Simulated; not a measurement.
# Point defect: Cu interstitial in InP

All numbers below come from DFT PBE, scalar-relativistic, plane waves, PAW. Run with 420 eV cutoff, 2×2×2 k-mesh, shifted by half a step, Gaussian smearing of 0.02 eV, collinear spin.

Host crystal, relaxed:

```xyz
2
Lattice="0.0000 2.9799 2.9799 2.9799 0.0000 2.9799 2.9799 2.9799 0.0000" Properties=species:S:1:pos:R:3 pbc="T T T"
In    0.0000    0.0000    0.0000
P     1.4899    1.4899    1.4899
```

Supercell of 32 atoms, rows in host cell vectors: -1 3 -1; 3 -1 -1; -1 -1 -1. Atoms relax at the host's cell from a start displaced at random by 0.06 Å near the defect, so other minima may exist. The cell is small, so energies carry finite-size errors of tenths of an eV. The host's Kohn–Sham gap is 0.44 eV.

Starting moments were lost in some runs.

Defect: Cu interstitial at (0.750, 0.750, 0.750) of the host cell, charge 0.

Question: Give the relaxed supercell.

Answer:
```
In P Cu
1.0
     5.95979   -5.95979    5.95979
    -5.95979    5.95979    5.95979
    -5.95979   -5.95979   -5.95979
In P Cu
16 16 1
Direct
  0.25663 0.25727 0.49322
  0.50075 0.25132 0.24319
  0.75061 0.25135 0.99314
  0.00064 0.49883 0.49321
  0.25070 0.50139 0.24321
  0.00066 0.25679 0.74880
  0.74517 0.74580 0.49331
  0.50311 0.50374 0.99568
  0.75062 0.50119 0.74311
  0.00067 0.74534 0.23726
  0.49820 0.00128 0.49321
  0.25072 0.75125 0.99315
  0.74472 0.00130 0.23726
  0.50055 0.75125 0.74309
  0.00064 0.00128 0.99050
  0.25617 0.00129 0.74881
  0.24407 0.00130 0.49310
  0.49815 0.00129 0.24366
  0.75113 0.00130 0.99061
  0.00067 0.24470 0.49310
  0.25018 0.25082 0.24013
  0.00067 0.00130 0.73638
  0.75114 0.49897 0.49317
  0.50297 0.25410 0.99550
  0.74785 0.25078 0.74267
  0.00065 0.49876 0.24366
  0.49835 0.75178 0.49317
  0.25346 0.50361 0.99550
  0.75726 0.75789 0.24968
  0.50321 0.50385 0.74620
  0.00067 0.75177 0.99062
  0.25015 0.74847 0.74268
  0.00074 0.00133 0.49167
```
Around the defect: 3 P at 2.51 Å, 1 P at 2.53 Å, 3 In at 3.04 Å, 3 In at 3.06 Å. The run ended with a moment of 0.49 μB, which may not be the ground spin state.

Wall-clock times, where recorded: PBE single point (32 atoms), 11 s on 4 threads of Arm Neoverse V2; PBE relaxation (2 runs, 33 atoms), 4.8 to 18 min each on 4 threads of Intel Xeon Platinum 8259CL (Skylake/Cascade Lake). Launch command of the longest: `dft run input.yaml --threads 4 --pin off --max-ram 10240MiB --backend cpu --events-out ev --progress --plain --runs-dir out`. The times give a sense of scale, and aren't a controlled comparison. The machines were shared, so the times are rough. The program was a development build.
